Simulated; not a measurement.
## What DFT gives for Sc3OsC4

```
Sc Os C
1.0
     0.00000    4.53830    0.00000
     3.37085    0.00000    0.00000
     1.68543    2.26915   -6.25975
Sc Os C
3 1 4
Cartesian
  0.0000 2.2692 0.0000
  1.6854 2.2692 -3.8690
  3.3709 4.5383 -2.3907
  1.6854 0.0000 0.0000
  1.6854 3.0016 -1.6101
  1.6854 1.5367 -1.6101
  3.3709 3.8058 -4.6496
  3.3709 5.2708 -4.6496
```

The numbers come from plane-wave PAW DFT: PBE, no spin polarisation, 420 eV, 7×7×7 Γ-centred k points, cold occupations (width 0.1995 eV). Nothing was relaxed.

(1) Metal or insulator?

(2) Where is the largest force?

(3) Describe some of the short contacts.

(4) Is the cell too large or too small?

(5) Is it stable against the elements?

Origin: a database entry at a rescaled volume. Caveats: wide smearing.

Results:

(1) It is a metal, with about 2.8 states/eV a cell as the mean within 0.25 eV of the Fermi level, mostly Sc d (36 %), C p (33 %) and Os d (25 %).

(2) The largest is on C7 (and as large on other atoms): 0.46 eV/Å, components (0.00, 0.42, -0.17). It makes 22° with the line to a nearest neighbour, C8 at 1.46 Å, pointing towards it.

(3) C–C at 1.47 Å: least valence density 1.73 e/Å³ and ELF 0.88 there. Os–C at 2.23 Å: least valence density 0.63 e/Å³ and ELF 0.34 there. Sc–C at 2.37 Å: least valence density 0.32 e/Å³ and ELF 0.17 there. These are pseudo-fields; inside the PAW spheres they differ from the all-electron ones.

(4) The pressure is -6.5 GPa (compression positive), so with the atoms held at these fractions the cell would first shrink. The principal stresses -8.8, -6.4, -4.3 GPa differ, so its shape would change too.

(5) -0.43 eV an atom against the elements' usual phases (free molecules for gases, crystals otherwise, with no correction for O₂ or N₂), so it is bound against them; other compounds may still compete. Relaxing would lower it.

Cost: the run behind this (8 atoms in its input) needed 2.3 min on one thread (processor not recorded). The program was a development build.
